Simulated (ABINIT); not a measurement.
In2Au:

```
CELL_PARAMETERS angstrom
0.00000 3.25100 3.25100
3.25100 0.00000 3.25100
3.25100 3.25100 0.00000
ATOMIC_POSITIONS crystal
Au 0.00000 0.00000 0.00000
In 0.75000 0.75000 0.75000
In 0.25000 0.25000 0.25000
```

Base run:

| Property | Result |
| --- | --- |
| Program | ABINIT 10.8.3 (patched build) |
| Functional | PW91 |
| Potentials or basis | JTH PAW PBE v2.0 |
| Cutoff | 599 eV |
| k mesh | 7 × 7 × 7 |
| Occupations | fermi-dirac, width 0.05 eV |
| Spin | no spin polarisation |

Its results: band gap on the k mesh none (metal or under the smearing width); pressure 6.0 GPa.

**Question.** The run is repeated on the same cell with these changes: functional from PW91 to revPBE. What comes out?

**Answer.** Band gap on the k mesh none (metal or under the smearing width); pressure 7.6 GPa.

revPBE binds less tightly than PW91, so the same cell stands under more pressure.

Caveats: the PAW data sets were made with another functional, which shifts forces and pressure a little; spin-orbit coupling is left out, which moves the levels of the heavy elements.

Wall-clock times with 3 atoms in the input: revPBE band structure, 8.2 min; PW91 band structure, 8.5 min. They ran on one thread of Arm Neoverse V1. Launch command: `abinit run.abi > log 2>&1`. The times give a sense of scale, and aren't a controlled comparison. The hosts were shared with other jobs, which can slow a run.
